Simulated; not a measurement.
**Ga3Pt2: enthalpy under pressure, worked through**

The calculation used an electronic-structure code, DFT r2SCAN, scalar-relativistic, plane waves, PAW. Settings: 500 eV cutoff, 12×12×8 k-mesh, Gaussian smearing of 0.10 eV, no spin polarisation.

The relaxed crystal:

```xyz
5
Lattice="4.2380 0.0000 0.0000 -2.1190 3.6703 0.0000 0.0000 0.0000 5.2601" Properties=species:S:1:pos:R:3 pbc="T T T"
Ga    0.0000    0.0000    0.0000
Ga    0.0000    2.4468    3.3848
Ga    2.1190    1.2234    1.8753
Pt    0.0000    2.4468    0.8780
Pt    2.1190    1.2234    4.3821
```

Cell and atoms were relaxed at each target pressure within the start's symmetry (P-3m1), at zero temperature; other phases can be more stable under pressure. H = E + PV with P the target; E is the free energy at the smearing used, whose derivative the pressure is, per atom and counted from zero pressure.

Spin–orbit coupling is left out, which can shift energies with elements as heavy as these.

```csv
P (GPa),V (Å³/atom),E − E0 (meV),H − H0 (meV)
0,16.364,0.0,0.0
3,16.060,2.8,303.5
8,15.621,17.6,797.6
15,15.109,53.9,1468.4
30,14.266,170.2,2841.4
```

**Question.** Thermodynamics gives dH/dP = V along a relaxed path. Integrate V over P by the trapezoid rule and compare with the computed enthalpies.

**Answer.** With 1 eV/Å³ = 160.22 GPa, each step adds the mean volume times ΔP / 160.22:
```csv
P (GPa),∫V dP (meV),H − H0 (meV),difference (meV)
3,303.6,303.5,0.1
8,797.9,797.6,0.3
15,1469.2,1468.4,0.8
30,2844.3,2841.4,2.9
```

V(P) curves upward, so the trapezoid rule runs high; integrating a smooth curve through the same points (P as a polynomial of degree 4 in ln V) puts that excess at about 2.7 meV at 30 GPa, against the 2.9 meV found.

**Question.** At 30 GPa, how much of the enthalpy change is stored energy and how much is the PV term?

**Answer.** E rises by 170 meV/atom and PV is 30 × 14.266 / 160.22 = 2671 meV/atom, so PV makes 94 % of ΔH. So between rival structures at high pressure a small difference in volume can outweigh the difference in energy: 1 % of this volume is worth 26.7 meV/atom at this pressure.

**Question.** What bulk modulus do the lowest pressures give, and how is the compression shared among the axes?

**Answer.** From the pressures that the runs reached, -3.01 GPa (16.715 Å³) and 2.99 GPa (16.060 Å³), B = −ΔP/Δln V = 6.00 / 0.0399 = 150 GPa, a mean over that range. The linear compressibilities −Δln(length)/ΔP are 2.51 along a, 2.51 along b, 1.65 along c (in TPa⁻¹). With fixed angles they add up to 1/B: 6.66 against 6.66. Softest: a and b, at 38 % of the volume change per axis.

Cost: 6 of the runs behind this (inputs of 5 atoms) took 4.3 to 8.1 min of wall time each (median 5 min), on one thread of Arm Neoverse V1. For example: r2SCAN cell relaxation, 8.1 min. Launch command: `dft run input.yaml --threads 1 --pin off --max-ram 2560MiB --backend cpu --events-out ev --progress --plain --runs-dir out`. The hosts were shared with other jobs. The program was a development build.
